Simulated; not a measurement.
Method: DFT PBE, scalar-relativistic, plane waves, PAW, and for the lanthanide a 4f-in-core norm-conserving potential. Cutoff 770 eV, Γ-centred meshes of about 0.25 Å⁻¹ or finer for metals and 0.3 Å⁻¹ for insulators (2π included), Gaussian smearing. No spin polarisation. Cell and atoms relax within the symmetry of the start, first on a coarse mesh.

One candidate of a structure search for ErB2 was a random cell (P1), with a guessed size:

```
CELL_PARAMETERS angstrom
4.53161 0.00000 0.00000
-1.21449 4.40044 0.00000
-0.07773 -0.43207 4.55127
ATOMIC_POSITIONS crystal
Er 0.07509 0.12163 0.43408
Er 0.64322 0.32540 0.69295
B 0.00921 0.71347 0.76281
B 0.40267 0.29460 0.18472
B 0.23563 0.74935 0.47129
B 0.97251 0.76712 0.47729
```

Question: Where does the relaxation end?

Answer: It goes from P1 at 15.1 Å³/atom to Cmcm at 13.5 Å³/atom. Conventional cell: a = 3.728 Å, b = 11.365 Å, c = 3.813 Å. Er has 9 B at 2.67–2.68 Å; B on a site of symmetry m2m is surrounded by 2 B at 1.66 Å and 5 Er at 2.67–2.68 Å; B on a site of symmetry 2/m has 2 B at 1.66 Å, 2 B at 1.91 Å and 4 Er at 2.67 Å.

```
Er B
1.0
     1.86421   -5.68226    0.00000
     1.86421    5.68226    0.00000
     0.00000    0.00000    3.81319
Er B
2 4
Direct
  0.85453 0.14547 0.75000
  0.14547 0.85453 0.25000
  0.61915 0.38085 0.75000
  0.38085 0.61915 0.25000
  0.50000 0.50000 0.00000
  0.50000 0.50000 0.50000
```

Question: How far does this end lie above the lowest ErB2 cell of the search, and what is that cell?

Answer: It lies 241 meV/atom above the lowest cell, into which a cell as deposited in COD also relaxes. That cell is of the AlB2 type. Space group P6/mmm (No. 191), hexagonal, a = 3.268 Å, c = 3.790 Å. Er is surrounded by 12 B at 2.67 Å; B is surrounded by 3 B at 1.89 Å and 6 Er at 2.67 Å. Counting B atoms around Er (those within 1.25 times the shortest such distance or 1.15 times the sum of covalent radii), the guess's end has Er 9 and the lowest cell has Er 12. The guess's end holds B–B chains (shortest 1.66 Å); the lowest cell holds B–B nets (shortest 1.89 Å). The lowest cell has 11.7 Å³/atom and no gap on its mesh; the guess's end has none either.

The guess's end is held by its symmetry and can be a saddle point. Forms with larger cells weren't tried and may lie lower. Some candidate types were left out of the draw beforehand, so a known form may be missing.

The lanthanide is trivalent by construction, without f bands, f moments or other valences.

Timing: 5 of the runs behind this (inputs of 3 to 6 atoms; 1 unconverged or failed) lasted 39 s to 5.1 min of wall time each (median 46 s), on one thread of Arm Neoverse V2. Launch command: `dft run input.yaml --threads 1 --pin off --max-ram 2816MiB --backend cpu --events-out ev --progress --plain --runs-dir out`. The hosts were shared, so the times are rough. The program was a development build.
